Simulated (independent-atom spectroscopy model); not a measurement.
Photoelectron survey of SbSBr

Material: SbSBr, density 4.942 g/cm³ (from a cell in the Crystallography Open Database). Simulated without chemical shifts from Dirac-Slater cross sections, dipole angular factors and TPP-2M paths; analyser transmission is flat. The TPP-2M gap parameter is set to 0, which shortens the paths if the solid is an insulator. At this photon energy non-dipole terms are ignored and TPP-2M is extrapolated. Listed are full shells bound by more than 14 eV, with kinetic energy above 150 eV and area above 1 % of the strongest (a doublet is listed only if both partners pass the cuts on binding and kinetic energy, and then whole if its stronger partner passes 1 %); Auger lines and the 2s levels of N, O and F are left out, and shallow levels are bands in real solids.

Input settings:

```yaml
task: "xps"
elements: ["Sb", "S", "Br"]
counts: [1, 1, 1]
density: 4.942   # g/cm^3
photon_energy: 5414.7   # eV
source_analyser_angle: 45   # deg
valence_electrons: 18
tpp_gap_parameter: 0.0   # eV
```

Conditions: photon energy 5414.7 eV, 45° between source and analyser.

Peaks as binding energy (eV) (assignment, relative intensity): 32.1 (Sb 4d5/2, 2.8), 33.3 (Sb 4d3/2, 2.0), 69.0 (Br 3d5/2, 1.2), 70.0 (Br 3d3/2, 0.84), 95.6 (Sb 4p, 12.4), 153.2 (Sb 4s, 4.9), 162.5 (S 2p3/2, 1.1), 163.6 (S 2p1/2, 0.58), 182.0 (Br 3p3/2, 8.6), 189.0 (Br 3p1/2, 4.7), 230.9 (S 2s, 4.1), 257.0 (Br 3s, 7.7), 528.2 (Sb 3d5/2, 18.3), 537.5 (Sb 3d3/2, 13.0), 766.4 (Sb 3p3/2, 39.1), 812.7 (Sb 3p1/2, 21.7), 940.0 (Sb 3s, 20.3), 1550.0 (Br 2p3/2, 50.3), 1596.0 (Br 2p1/2, 27.3), 1782.0 (Br 2s, 35.1), 2472.0 (S 1s, 40.3), 4132.0 (Sb 2p3/2, 100.0), 4380.0 (Sb 2p1/2, 47.8), 4698.0 (Sb 2s, 21.3).
